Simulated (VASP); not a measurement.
The system is PbO (Litharge).

```
Pb O
1.0
     3.99000    0.00000    0.00000
     0.00000    3.99000    0.00000
     0.00000    0.00000    5.01000
Pb O
2 2
Direct
  0.50000 0.00000 0.76000
  0.00000 0.50000 0.24000
  0.50000 0.50000 0.00000
  0.00000 0.00000 0.00000
```

* Program: VASP 6.6.1
* Task: relaxation of cell and atoms
* Functional: PBE
* Dispersion: D2
* Potentials or basis: VASP PAW PBE potentials, release 64 (Pb_d, O_s)
* Cutoff: 480 eV
* k mesh: 5 × 5 × 5
* Occupations: gaussian, width 0.05 eV
* Spin: spin-orbit coupling, no magnetisation

At the start: pressure 2.8 GPa; volume 19.94 Å³/atom.

Question: How do energy, volume and symmetry change on relaxing?

Answer: Over 11 steps the energy falls by 7.0 meV/atom and the volume is 20.96 Å³/atom (+5.1 %); space group P4/nmm (No. 129, to 0.05 Å).

Step by step:
```csv
step,energy change (eV),largest force (eV/Å),pressure (GPa),volume (Å³)
1,0.0000,0.1393,2.80,79.76
2,-0.0093,0.5051,-1.74,83.84
3,-0.0207,0.2415,0.10,82.07
4,-0.0247,0.1239,0.07,82.51
5,-0.0258,0.0049,0.02,83.00
6,-0.0259,0.0164,0.03,82.92
7,-0.0265,0.0064,0.07,83.01
8,-0.0275,0.0231,0.17,83.28
9,-0.0267,0.0875,0.38,83.80
10,-0.0278,0.0438,0.23,83.44
11,-0.0279,0.0169,-0.10,83.82
```

Final structure:
```yaml
crystal:
  lattice:
    - [4.03865, 0.00000, 0.00000]
    - [0.00000, 4.03865, 0.00000]
    - [0.00000, 0.00000, 5.13906]
  atoms:
    - { symbol: Pb, position: [0.50000, 0.00000, 0.76537] }
    - { symbol: Pb, position: [0.00000, 0.50000, 0.23463] }
    - { symbol: O, position: [0.50000, 0.50000, 0.00000] }
    - { symbol: O, position: [0.00000, 0.00000, 0.00000] }
```

The PBE+D2 cell relaxation with spin-orbit coupling behind this (4 atoms in its input) took 15 min of wall time on one MPI rank of Intel Xeon Platinum 8375C (Ice Lake). Command: `mpirun -np 1 vasp_ncl > vasp.out`. The host was shared with other jobs.
